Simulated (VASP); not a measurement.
# HfB (Fm-3m) in VASP: further runs

The runs below take HfB through relaxation of cell and atoms, with BLYP+D4, LDA.

Everything below comes from runs of VASP 6.6.1. Logs are shortened: lines on timing, memory, paths and dates and some standing lists are left out, and cuts for length are marked.

## 1. The structure

The structure is cubic, space group Fm-3m (No. 225). Conventional cell: a = 4.620 Å, b = 4.620 Å, c = 4.620 Å, α = 90.00°, β = 90.00°, γ = 90.00°. Around Hf (site symmetry m-3m) lie 6 B at 2.31 Å. B (site symmetry m-3m) is surrounded by 6 Hf at 2.31 Å.

## 2. Relaxation of cell and atoms, BLYP+D4

The input, INCAR:

```
PREC = Accurate
ENCUT = 600
EDIFF = 1E-6
ISMEAR = -1
SIGMA = 0.05
LREAL = F
LASPH = T
NELM = 100
ALGO = Normal
ISIF = 3
LWAVE = F
LCHARG = F
GGA = B5
ALDAX = 1.0
AGGAX = 1.0
AGGAC = 1.0
ALDAC = 0.0
IVDW = 13
VDW_S6 = 1.0
VDW_S8 = 2.34076671
VDW_A1 = 0.44488865
VDW_A2 = 4.0933009
IBRION = 2
NSW = 40
EDIFFG = -0.01
```

The input, KPOINTS:

```
regular mesh
0
Gamma
  10 10 10
```

The input, POSCAR:

```
HfB
1.0
    0.0000000000      2.3100000000      2.3100000000
    2.3100000000      0.0000000000      2.3100000000
    2.3100000000      2.3100000000      0.0000000000
Hf B
1 1
Direct
    0.5000000000      0.5000000000      0.5000000000
    0.0000000000      0.0000000000      0.0000000000
```

Potentials or basis: VASP PAW PBE potentials, release 64 (Hf_pv, B).

Command:

```
> cat potpaw_PBE.64/Hf_pv/POTCAR potpaw_PBE.64/B/POTCAR > POTCAR
> mpirun -np 1 vasp_std > vasp.out
```

OUTCAR:

```text
PREC = Accurate
   ENCUT = 600
   EDIFF = 1E-6
   ISMEAR = -1
   LREAL = F
   LASPH = T
   NELM = 100
   ISIF = 3
   GGA = B5
   IVDW = 13
   IBRION = 2
   NSW = 40
   EDIFFG = -0.01

 ion  position               nearest neighbor table
   1  0.500  0.500  0.500-   2 2.31   2 2.31   2 2.31   2 2.31   2 2.31   2 2.31
   2  0.000  0.000  0.000-   1 2.31   1 2.31   1 2.31   1 2.31   1 2.31   1 2.31

  LATTYP: Found a face centered cubic cell.
 ALAT       =     4.6200000000

  Lattice vectors:

 A1 = (   0.0000000000,   2.3100000000,   2.3100000000)
 A2 = (   2.3100000000,   0.0000000000,   2.3100000000)
 A3 = (   2.3100000000,   2.3100000000,   0.0000000000)

Analysis of symmetry for initial positions (statically):
=====================================================================
 Subroutine PRICEL returns:
 Original cell was already a primitive cell.

 Routine SETGRP: Setting up the symmetry group for a
 face centered cubic supercell.

 Subroutine GETGRP returns: Found 48 space group operations
 (whereof 48 operations were pure point group operations)
 out of a pool of 48 trial point group operations.

The static configuration has the point symmetry O_h .

Analysis of symmetry for dynamics (positions and initial velocities):
=====================================================================
 Subroutine PRICEL returns:
 Original cell was already a primitive cell.

 Routine SETGRP: Setting up the symmetry group for a
 face centered cubic supercell.

 Subroutine GETGRP returns: Found 48 space group operations
 (whereof 48 operations were pure point group operations)
 out of a pool of 48 trial point group operations.

The dynamic configuration has the point symmetry O_h .

 Subroutine INISYM returns: Found 48 space group operations
 (whereof 48 operations are pure point group operations),
 and found     1 'primitive' translations

----------------------------------------------------------------------------------------

                                     Primitive cell

  volume of cell :      24.6528

  direct lattice vectors                    reciprocal lattice vectors
     0.000000000  2.310000000  2.310000000    -0.216450216  0.216450216  0.216450216
     2.310000000  0.000000000  2.310000000     0.216450216 -0.216450216  0.216450216
     2.310000000  2.310000000  0.000000000     0.216450216  0.216450216 -0.216450216

  length of vectors
     3.266833329  3.266833329  3.266833329     0.374902772  0.374902772  0.374902772

  position of ions in fractional coordinates (direct lattice)
[... 72 lines left out ...]
   ICHARG =      2    charge: 1-file 2-atom 10-const
   ISPIN  =      1    spin polarized calculation?
   LNONCOLLINEAR =      F non collinear calculations
   LSORBIT =      F    spin-orbit coupling
   LASPH  =      T    aspherical Exc in radial PAW
   ENCUT  =  600.0 eV  44.10 Ry    6.64 a.u.   6.52  6.52  6.52*2*pi/ulx,y,z
   NELM   =    100;   NELMIN=  2; NELMDL= -5     # of ELM steps
   EDIFF  = 0.1E-05   stopping-criterion for ELM
   LREAL  =      F    real-space projection
   EDIFFG = -.1E-01   stopping-criterion for IOM
   NSW    =     40    number of steps for IOM
   IBRION =      2    ionic relax: 0-MD 1-quasi-New 2-CG
   NFREE  =      1    steps in history (QN), initial steepest desc. (CG)
   ISIF   =      3    stress and relaxation
   ISYM   =      2    0-nonsym 1-usesym 2-fastsym
   POTIM  = 0.5000    time-step for ionic-motion
   TEBEG  =    0.0;   TEEND  =   0.0 temperature during run
   PSTRESS=    0.0 pullay stress
   NELECT =      13.0000    total number of electrons
   NUPDOWN=      -1.0000    fix difference up-down
   EMIN   =  10.00;   EMAX   =-10.00  energy-range for DOS
   EFERMI =   0.00;   METHOD = LEGACY
   ISMEAR =    -1;   SIGMA  =   0.05  broadening in eV -4-tet -1-fermi 0-gaus
   EFERMI_NEDOS =   21; number of points for ismear=-14 and -15
   IALGO  =     38    algorithm
   IMIX   =      4    mixing-type and parameters
     AMIX     =   0.40;   BMIX     =  1.00
     AMIX_MAG =   1.60;   BMIX_MAG =  1.00
  volume/ion in A,a.u.               =      12.33        83.18
  Fermi-wavevector in a.u.,A,eV,Ry     =   1.322617  2.499383 23.800871  1.749315
  Thomas-Fermi vector in A             =   2.452285
   LORBIT       =      0    0 simple, 1 ext, 2 COOP (PROOUT), +10 PAW based schemes
   GGA     = B5    functional components
   LHFCALC =     F    Hartree Fock is set to
   AEXX    =    0.0000 exact exchange contribution
   IVDW    =    13    specifies the selected vdW correction
   LEPSILON=     F    determine dielectric tensor
   LRPA    =     F    only Hartree local field effects (RPA)
 conjugate gradient relaxation of ions
 non-spin polarized calculation
  energy-cutoff  :      600.00
  volume of cell :       24.65
 maximum number of plane-waves:       869
 NGX is ok and might be reduce to    28
   NGX = 13   NGY = 13   NGZ = 13

--------------------------------------- Ionic step        1  -------------------------------------------

 number of electron      13.0000000 magnetization

 Free energy of the ion-electron system (eV)
  ---------------------------------------------------
  ext. energy  EPLUGINS =         0.00000000
  ---------------------------------------------------
  free energy    TOTEN  =       -15.06183333 eV

  energy without entropy =      -15.05021129  energy(sigma->0) =      -15.05602231

------------------------ aborting loop because EDIFF is reached ----------------------------------------

  DFT-D4 for vdW energy calculation

  Edisp (eV):   -1.19016
[... 111 lines left out ...]
--------------------------------------- Ionic step        4  -------------------------------------------

 number of electron      13.0000001 magnetization

 Free energy of the ion-electron system (eV)
  ---------------------------------------------------
  ext. energy  EPLUGINS =         0.00000000
  ---------------------------------------------------
  free energy    TOTEN  =       -15.51564336 eV

  energy without entropy =      -15.50257541  energy(sigma->0) =      -15.50910938

 E-fermi :   4.7960     XC(G=0): -11.0399

 val. band max:        4.7950837462   @ k =   0.3000   0.2000   0.0000
 cond. band min:       4.8344528300   @ k =  -0.2000   0.1000   0.0000
 fundamental gap:      0.0393690839
 Fermi energy:         4.7959945692

 k-point     1 :       0.0000    0.0000    0.0000
  band No.  band energies     occupation
      1     -24.1813      2.00000
      2     -24.1813      2.00000
      3     -24.1813      2.00000
      4      -4.1837      2.00000
      5       6.8505      0.00000
      6       6.8505      0.00000
      7       6.8506      0.00000
      8       8.3232      0.00000
      9       8.3232      0.00000
     10       8.3232      0.00000
[... 287 lines left out ...]
 k-point    24 :       0.4000    0.3000    0.0000
  band No.  band energies     occupation
      1     -24.5105      2.00000
      2     -24.3168      2.00000
      3     -24.3033      2.00000
      4      -1.5886      2.00000
      5       2.7799      2.00000
      6       4.3134      1.99987
      7       5.9355      0.00000
      8       6.6864      0.00000
      9      10.2078      0.00000
     10      11.5347      0.00000

 [... further k-points ...]

------------------------ aborting loop because EDIFF is reached ----------------------------------------

  DFT-D4 for vdW energy calculation

  Edisp (eV):   -1.01604
[... 25 lines left out ...]
  FREE ENERGIE OF THE ION-ELECTRON SYSTEM (eV)
  ---------------------------------------------------
  free  energy   TOTEN  =       -16.5316868365 eV

  energy  without entropy=      -16.5186188876  energy(sigma->0) =      -16.52515286

 reached required accuracy - stopping structural energy minimisation
```

OSZICAR:

```text
N       E                     dE             d eps       ncg     rms          rms(c)
DAV:   1     0.194367841775E+02    0.19437E+02   -0.82666E+03   940   0.137E+03
DAV:   2    -0.160527858260E+02   -0.35490E+02   -0.34084E+02  1200   0.209E+02
DAV:   3    -0.170495577979E+02   -0.99677E+00   -0.97516E+00  1232   0.250E+01
[... 35 lines left out ...]
DAV:   2    -0.155158294306E+02    0.61316E-03   -0.10048E-03   940   0.325E-01    0.175E-01
DAV:   3    -0.155156485102E+02    0.18092E-03   -0.53825E-04  1016   0.210E-01    0.148E-01
DAV:   4    -0.155156467655E+02    0.17447E-05   -0.62326E-06  1062   0.285E-02    0.131E-01
DAV:   5    -0.155156435863E+02    0.31792E-05   -0.23579E-05  1066   0.232E-02    0.225E-02
DAV:   6    -0.155156433557E+02    0.23058E-06   -0.16363E-06   868   0.744E-03
   4 F= -.16531687E+02 E0= -.16525153E+02  d E =-.279696E+00
```

CONTCAR:

```text
HfB
   1.00000000000000
     0.0000000000000000    2.4136487112225860    2.4136487112225860
     2.4136487112225860    0.0000000000000000    2.4136487112225860
     2.4136487112225860    2.4136487112225860    0.0000000000000000
  Hf              B
     1     1
Direct
     0.5000000000000000    0.5000000000000000    0.5000000000000000
     0.0000000000000000    0.0000000000000000    0.0000000000000000

  0.00000000E+00  0.00000000E+00  0.00000000E+00
  0.00000000E+00  0.00000000E+00  0.00000000E+00
```

Run time: 91 s. Hardware: 1 thread of Intel Xeon Platinum 8559C (Emerald Rapids), shared host; peak memory 0.17 GiB.

What came out:

```yaml
Free_energy: -16.5317 eV
Relaxed_volume: 14.06 Å³/atom
Relaxed_cell: a = 3.413 Å, b = 3.413 Å, c = 3.413 Å, α = 60.00°, β = 60.00°, γ = 60.00°
Space_group_after_relaxing_to_0.05_Å: Fm-3m (No. 225)
Energy_gained_by_relaxing: 139.8 meV/atom
Ionic_steps: 4
Pressure_after_relaxing: -0.1 GPa
Band_gap_on_the_k_mesh: none (metal or under the smearing width)
Dispersion_energy_per_atom: -0.508 eV
```

The path:
```tsv
step	energy change (eV)	largest force (eV/Å)	pressure (GPa)	volume (Å³)
1	0.0000	0.0000	28.89	24.65
2	0.1306	0.0000	-21.23	33.47
3	-0.2793	0.0000	-0.84	28.24
4	-0.2797	0.0000	-0.10	28.12
```

Final structure:
```xyz
2
Lattice="0.0000 2.4136 2.4136 2.4136 0.0000 2.4136 2.4136 2.4136 0.0000" Properties=species:S:1:pos:R:3 pbc="T T T"
Hf    2.4136    2.4136    2.4136
B     0.0000    0.0000    0.0000
```

Caveat: the PAW data sets were made with another functional, which shifts forces and pressure a little; pairwise dispersion overbinds metals, which lowers pressure and volume. Zero-point motion and thermal expansion aren't in these numbers.

## 3. Relaxation of cell and atoms, LDA, target pressure 2 GPa, at which the enthalpy is minimised

The input, INCAR:

```
ALGO = Fast
EDIFF = 1E-6
EDIFFG = -0.01
ENCUT = 600
GGA = CA
IBRION = 2
ISIF = 3
ISMEAR = -1
LASPH = T
LCHARG = F
LREAL = F
LWAVE = F
NELM = 80
NSW = 60
PREC = Accurate
PSTRESS = 20
SIGMA = 0.05
```

The input, KPOINTS:

```
k-points
0
Gamma
  10 10 10
```

POSCAR is that of step 2.

Potentials or basis: VASP PAW LDA potentials, release 64 (Hf_pv, B).

Command:

```
> cat potpaw_LDA.64/Hf_pv/POTCAR potpaw_LDA.64/B/POTCAR > POTCAR
> mpirun -np 1 vasp_std > vasp.out
```

Run time: 31 s. Hardware: 1 thread of Intel Xeon Platinum 8488C (Sapphire Rapids), shared host; peak memory 0.16 GiB.

It converged, with:

| Property | Result |
| --- | --- |
| Free energy | -18.9998 eV |
| Relaxed volume | 13.32 Å³/atom |
| Relaxed cell | a = 3.352 Å, b = 3.352 Å, c = 3.352 Å, α = 60.00°, β = 60.00°, γ = 60.00° |
| Space group after relaxing (to 0.05 Å) | Fm-3m (No. 225) |
| Energy change on relaxing (the enthalpy is what falls) | -63.8 meV/atom |
| Ionic steps | 4 |
| Pressure after relaxing | 1.9 GPa |
| Band gap on the k mesh | none (metal or under the smearing width) |

The path:
```tsv
step	energy change (eV)	largest force (eV/Å)	pressure (GPa)	volume (Å³)
1	0.0000	0.0000	19.72	24.65
2	0.0312	0.0000	-16.13	29.84
3	-0.1281	0.0000	1.58	26.69
4	-0.1275	0.0000	1.93	26.64
```

Final structure:
```xyz
2
Lattice="0.0000 2.3705 2.3705 2.3705 0.0000 2.3705 2.3705 2.3705 0.0000" Properties=species:S:1:pos:R:3 pbc="T T T"
Hf    2.3705    2.3705    2.3705
B     0.0000    0.0000    0.0000
```

Levels at points of the mesh, in eV from the Fermi level:
```csv
k point,band 5,band 6,band 7,band 8,band 9,band 10
"(0.00, 0.00, 0.00)",2.06,2.06,2.06,3.77,3.77,3.77
"(0.50, 0.00, 0.00)",-4.10,-1.23,-1.23,5.93,5.93,6.86
"(0.50, 0.50, 0.00)",-0.99,-0.92,2.19,2.19,5.71,7.14
```

Caveat: the cell is relaxed towards a set pressure, so the enthalpy falls and the energy may rise.

## 4. The reference run

An earlier run on the cell as given: functional PBE; potentials or basis VASP PAW PBE potentials, release 64 (Hf_pv, B); cutoff 520 eV; k mesh 10 × 10 × 10; occupations fermi-dirac, width 0.05 eV; no spin polarisation.

* Pressure: 30.5 GPa
* Band gap on the k mesh: none (metal or under the smearing width)

## 5. Overview

| task | level | potentials or basis | cell | cutoff (eV) | target pressure | gap on the mesh (eV) | pressure (GPa) |
| --- | --- | --- | --- | --- | --- | --- | --- |
| relaxation of cell and atoms | BLYP+D4 | VASP PAW PBE potentials, release 64 (Hf_pv, B) | relaxed | 600 | - | none | -0.1 |
| relaxation of cell and atoms | LDA | VASP PAW LDA potentials, release 64 (Hf_pv, B) | relaxed to 2 GPa | 600 | 2 GPa | none | 1.9 |
| single point | PBE | VASP PAW PBE potentials, release 64 (Hf_pv, B) | as given | 520 | - | none | 30.5 |

Alike in all rows: no spin polarisation; k mesh 10 × 10 × 10; smearing fermi-dirac 0.05 eV.

Caveats: the PAW data sets were made with another functional, which shifts forces and pressure a little (some runs); pairwise dispersion overbinds metals, which lowers pressure and volume (some runs); the cell is relaxed towards a set pressure, so the enthalpy falls and the energy may rise (some runs); the pressure on the cell as given is tens of GPa (some runs).

Total energies depend on the potentials used, so only differences within one code and one set of settings carry meaning.
